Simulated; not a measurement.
Runs of the program on Ga. It takes space group I4/mmm (No. 139, tetragonal). Conventional cell: a = 2.769 Å, b = 2.769 Å, c = 4.622 Å, α = 90.00°, β = 90.00°, γ = 90.00°. Ga (site symmetry 4/mmm) has 12 Ga at 2.77 to 3.03 Å as nearest neighbours. This isn't the form of Ga at room conditions, which is orthorhombic.

| task | level | potentials or basis | spin | cell | k mesh | cutoff (eV) | smearing | pressure (GPa) | V0 of scaled cells (Å³/atom) | B0 (GPa) |
| --- | --- | --- | --- | --- | --- | --- | --- | --- | --- | --- |
| band structure | LDA | all-electron LAPW, scalar-relativistic | off | as given | 13 × 13 × 13 | 238 | fermi-dirac 0.05 eV | -2.4 | - | - |
| equation of state | PBEsol | all-electron LAPW, scalar-relativistic | off | as given | 13 × 13 × 13 | - | fermi-dirac 0.05 eV | - | 17.64 | 62 |
| equation of state | LDA | all-electron LAPW, relativistic spinors | SOC, no magnetisation | as given | 10 × 10 × 10 | - | gaussian 0.15 eV | - | (b) | 67 |
| equation of state | r2SCAN | all-electron LAPW, scalar-relativistic | off | as given | 13 × 13 × 13 | - | fermi-dirac 0.05 eV | - | (a) | 62 |
| relaxation of the atoms | PBEsol+D4 | all-electron LAPW, relativistic spinors | SOC, no magnetisation | atoms relaxed from: cell strained at random at fixed volume | 10 × 10 × 10 | - | gaussian 0.01 eV | -2.4 | - | - |
| single point | PBEsol | all-electron LAPW, scalar-relativistic | off | as given | 13 × 13 × 13 | 238 | gaussian 0.05 eV | -0.3 | - | - |
| band structure | PBEsol | all-electron LAPW, scalar-relativistic | off | as given | 13 × 13 × 13 | 238 | fermi-dirac 0.05 eV | -0.3 | - | - |
| band structure | r2SCAN | all-electron LAPW, scalar-relativistic | off | as given | 13 × 13 × 13 | 238 | fermi-dirac 0.05 eV | 0.2 | - | - |

Alike in all rows: basis error allowed 0.001 eV/atom.

Task: Estimate the missing entries.

Result: (a) 17.78; (b) 17.17.

Caveats: the cell was scaled at fixed shape and fractional positions, which overstates the stiffness of a crystal with free parameters, most of all of layers and chains (some runs); the k mesh is thin for a metal, which can move the energy by tens of meV per atom (some runs).

Not every run made on this cell is shown here.

Time and hardware: 8 timed runs behind this needed 12 s to 6.3 min of wall time each (median 47 s), on one thread of various AMD EPYC, Arm Neoverse and Intel Xeon processors. Of these: PBEsol band structure, 12 s; PBEsol single point, 13 s; r2SCAN band structure, 18 s; PBEsol equation of state, 75 s; PBEsol+D4 relaxation with spin-orbit coupling, 2.7 min; LDA equation of state with spin-orbit coupling, 6.3 min. This isn't a like-for-like benchmark. The hosts were shared, and the program was a development build.
